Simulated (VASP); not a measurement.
SbPd:

```xyz
4
Lattice="4.0753 0.0000 0.0000 -2.0377 3.5293 0.0000 0.0000 0.0000 5.5910" Properties=species:S:1:pos:R:3 pbc="T T T"
Sb    0.0000    2.3529    1.3978
Sb    2.0377    1.1764    4.1932
Pd    0.0000    0.0000    0.0000
Pd    0.0000    0.0000    2.7955
```

| Quantity | Value |
| --- | --- |
| Program | VASP 6.6.1 |
| Task | relaxation of cell and atoms |
| Functional | r2SCAN |
| Potentials or basis | VASP PAW PBE potentials, release 64 (Sb, Pd) |
| Cutoff | 600 eV |
| k mesh | 12 × 12 × 7 |
| Occupations | methfessel-paxton, width 0.1 eV |
| Spin | no spin polarisation |

At the start: pressure 3.3 GPa; volume 20.10 Å³/atom.

Question: Where does the relaxation end?

Answer: Over 6 steps the energy falls by 5.4 meV/atom and the volume is 20.64 Å³/atom (+2.7 %); space group P6_3/mmc (No. 194, to 0.05 Å).

Step by step:
```tsv
step	energy change (eV)	largest force (eV/Å)	pressure (GPa)	volume (Å³)
1	0.0000	0.0000	3.26	80.42
2	0.0083	0.0000	-3.43	85.27
3	-0.0213	0.0000	0.00	82.59
4	-0.0213	0.0000	0.06	82.54
5	-0.0214	0.0000	0.05	82.55
6	-0.0215	0.0000	0.05	82.55
```

Final structure:
```
CELL_PARAMETERS angstrom
4.10670 0.00000 0.00000
-2.05335 3.55651 0.00000
0.00000 0.00000 5.65217
ATOMIC_POSITIONS crystal
Sb 0.33333 0.66667 0.25000
Sb 0.66667 0.33333 0.75000
Pd 0.00000 0.00000 0.00000
Pd 0.00000 0.00000 0.50000
```

Caveat: the PAW data sets were made with another functional, which shifts forces and pressure a little.

Cost: the r2SCAN cell relaxation behind this (4 atoms in its input) needed 26 min of wall time on one MPI rank of Intel Xeon Platinum 8488C (Sapphire Rapids). The command was `mpirun -np 1 vasp_std > vasp.out`. The host was shared with other jobs.
